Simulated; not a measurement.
**Vibrational response of MgZn₂O₃**

Level of theory: DFT PBE, scalar-relativistic, plane waves, PAW. Cutoff 420 eV, 12×12×4 k-points (Γ-centred), fixed occupations. No spin polarisation. Phonons by linear response, acoustic sum rule imposed.

Relaxed structure:
```yaml
crystal:
  lattice:
    - [3.04791, 0.00000, 0.00000]
    - [-1.52395, 2.63957, 0.00000]
    - [0.00000, 0.00000, 7.43802]
  atoms:
    - { symbol: Mg, position: [0.00000, 0.00000, 0.00000] }
    - { symbol: Zn, position: [0.33333, 0.66667, 0.66864] }
    - { symbol: Zn, position: [0.66667, 0.33333, 0.33136] }
    - { symbol: O, position: [0.33333, 0.66667, 0.16055] }
    - { symbol: O, position: [0.66667, 0.33333, 0.83945] }
    - { symbol: O, position: [0.00000, 0.00000, 0.50000] }
```

It was relaxed at this level from a Materials Project cell.

Q: Is this structure stable against zone-centre distortions?

A: Yes, at Γ: no optical mode is imaginary. Strains and other wave vectors aren't tested by this run.

Q: List the optical modes at Γ without the LO field (i marks imaginary ones).

A:
```csv
frequency (cm⁻¹),degeneracy,IR intensity of the level ((D/Å)²/amu)
109,2,0.00
129,2,2.36
197,2,24.13
246,1,0.00
251,1,24.86
276,2,0.00
319,2,35.13
351,1,4.73
526,1,0.00
540,1,1.85
```

The PBE phonon run behind this took 10 min (wall time) on one thread of AMD EPYC 7R43 (Zen 3), with a peak memory of 1.6 GiB. Launch command: `dft run input.yaml --threads 1 --pin off --max-ram 2560MiB --backend cpu --events-out ev --progress --plain --runs-dir out`. The host was shared, so the time is rough. The program was a development build.
